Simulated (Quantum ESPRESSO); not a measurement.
**CaC2 under changes of volume**

One of the cells (15.974 Å³/atom); the others are scaled copies at fixed shape and fractional positions:

```
CELL_PARAMETERS angstrom
-1.93430 1.93430 3.20211
1.93430 -1.93430 3.20211
1.93430 1.93430 -3.20211
ATOMIC_POSITIONS crystal
Ca 0.00000 0.00000 0.00000
C 0.40211 0.40211 0.00000
C 0.59789 0.59789 0.00000
```

The cell comes from a database or a generator and needn't be the stable form of this composition.

* Program: Quantum ESPRESSO 7.5
* Functional: r2SCAN
* Potentials or basis: SG15 PBE 1.2
* Cutoff: 1197 eV
* Density cutoff: 4789 eV
* k mesh: 5 × 5 × 5
* Occupations: fermi-dirac, width 0.05 eV
* Spin: no spin polarisation

```csv
volume (Å³/atom),energy over the lowest point (meV/atom),pressure (GPa),gap on the mesh (eV)
15.016,15.80,6.1,1.74
15.335,6.02,3.7,1.78
15.655,0.90,1.5,1.82
15.974,0.00,-0.6,1.86
16.294,?,?,?
16.613,9.36,-4.1,1.93
16.933,18.95,-5.6,1.96
```

**Question.** What does the run at 16.294 Å³/atom give?

**Answer.** Energy over the lowest point 2.94 meV/atom; pressure -2.4 GPa; gap on the mesh 1.90 eV.

Worked out: A Birch-Murnaghan fit of order 3 (a polynomial in V^(-2/3)) to the other rows has its minimum at 15.88 Å³/atom with B0 = V·E''(V) = 98 GPa and B' = 3.9 at fixed shape and positions, which overstates the stiffness. It gives 2.95 meV/atom at 16.294 Å³/atom, against the run's 2.94, and -dE/dV = -2.4 GPa, against -2.4. A straight line through the other rows of the gap, of slope 1.84 eV per unit of ln V, gives 1.89 eV, against the run's 1.90.

Energies are extrapolated to zero smearing.

Caveats: all runs use coarse meshes; the potentials were made for another functional, which shifts forces and pressure; an odd mesh through Γ misses points on the zone boundary, where band edges often lie.

Cost: 7 timed runs behind this (r2SCAN single point; inputs of 3 atoms) took 59 to 68 s of wall time each (median 62 s), on 2 MPI ranks of AMD EPYC 9R45 (Zen 5). Launch command: `OMP_NUM_THREADS=1 mpirun -n 2 pw.x -nk 2 -in pw.in > pw.out`. The hosts were shared, so the times are rough.
